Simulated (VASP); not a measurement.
Input of a VASP 6.6.1 run:

File INCAR:

```
SYSTEM = HfB
PREC     = Accurate       ! precision mode
ENCUT    = 500            ! plane-wave cutoff, eV
EDIFF    = 1E-7           ! SCF threshold, eV
ISMEAR   = 0              ! smearing method
SIGMA    = 0.02           ! smearing width, eV
LREAL    = .FALSE.        ! projectors in reciprocal space
LASPH    = .TRUE.         ! aspherical terms in the spheres
NELM     = 60             ! most SCF steps
ALGO     = Normal         ! electronic algorithm
ISIF     = 2              ! what is computed and relaxed
LWAVE    = .FALSE.        ! write WAVECAR
LCHARG   = .TRUE.         ! write CHGCAR
GGA      = PE             ! functional
LELF     = .TRUE.         ! ELF
LVHAR    = .TRUE.
```

KPOINTS

```
Automatic mesh
0
G
  5 5 5
  0 0 0
```

File POSCAR:

```
HfB
1.0
    0.0000000000      2.3100000000      2.3100000000
    2.3100000000      0.0000000000      2.3100000000
    2.3100000000      2.3100000000      0.0000000000
Hf B
1 1
Direct
    0.5000000000      0.5000000000      0.5000000000
    0.0000000000      0.0000000000      0.0000000000
```

Potentials or basis: VASP PAW PBE potentials, release 64 (Hf_sv_GW, B_GW).

Run with:

```sh
$ cat potpaw_PBE.64/Hf_sv_GW/POTCAR potpaw_PBE.64/B_GW/POTCAR > POTCAR
$ mpirun -np 1 vasp_std > vasp.out
```

Task: What does it give for the band gap on the k mesh?

Result: None (metal or under the smearing width).

Task: Estimate the pressure.

Result: 31.6 GPa.

Caveat: the k mesh is coarse (spacing up to 0.47 Å⁻¹), so the values aren't converged; the pressure on the cell as given is tens of GPa. Spin-orbit coupling is left out, which matters for the levels of Hf.

The PBE single point behind this (2 atoms in its input) needed 3.4 s of wall time on one MPI rank of Intel Xeon 6975P-C (Granite Rapids). The host was shared with other jobs.
